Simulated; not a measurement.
Relaxation of SnPd

Computed with an electronic-structure code, DFT PBEsol, scalar-relativistic, plane waves, PAW. (420 eV cutoff, 15×15×15 k-mesh, Gaussian smearing of 0.10 eV, no spin polarisation)

What was changed in CuPd: Cu → Sn on all its sites, cell and atoms relaxed.

Input:

```yaml
crystal:
  lattice:
    - [1.593628934, 0.920082094, 4.2096324102]
    - [-1.593628934, 0.920082094, 4.2096324102]
    - [0.0, -1.840164188, 4.2096324102]
  atoms:
    - { symbol: Sn, position: [0.0, 0.0, 0.0] }
    - { symbol: Pd, position: [0.5, 0.5, 0.5] }
basis:
  ecutwfc: 420
kpoints:
  mp_grid: { grid: [15, 15, 15] }
hamiltonian:
  xc: pbesol
scf:
  occupations: { method: gaussian, width: 0.1 }
output:
  forces: true
  stress: true
  eigenvalues: true
relax:
  adjacent_minimum: "off"
  f_tol: 0.01
  max_steps: 60
  cell: { stress_tol: 0.1 }
```

F is the free energy. Steps run on the plane waves of an earlier cell, but the last one, and at times one on the way, on a freshly chosen basis, so a repeated geometry can differ a little in energy.

Steps:

```csv
step,F − F(1) (eV),largest force component (eV/Å),V (Å³/atom),P (GPa)
1,0.0000,0.000,18.517,-0.14
2,-0.0014,0.000,18.573,-0.08
3,-0.0015,0.000,18.532,0.16
4,-0.0015,0.000,18.558,-0.01
5,-0.0015,0.000,18.558,-0.01
```

Relaxed structure:

```xyz
2
Lattice="1.6031 0.9256 4.1692 -1.6031 0.9256 4.1692 0.0000 -1.8511 4.1692" Properties=species:S:1:pos:R:3 pbc="T T T"
Sn    0.0000    0.0000    0.0000
Pd    0.0000    0.0000    6.2538
```

Symmetry: R-3m, No. 166, trigonal system. Conventional cell: a = 3.206 Å, b = 3.206 Å, c = 12.508 Å, α = 90.00°, β = 90.00°, γ = 120.00°. Around Sn (site symmetry -3m) lie 6 Pd at 2.79 Å. Around Pd (site symmetry -3m) lie 6 Sn at 2.79 Å.

The run converged. The run took roughly 60 core-seconds.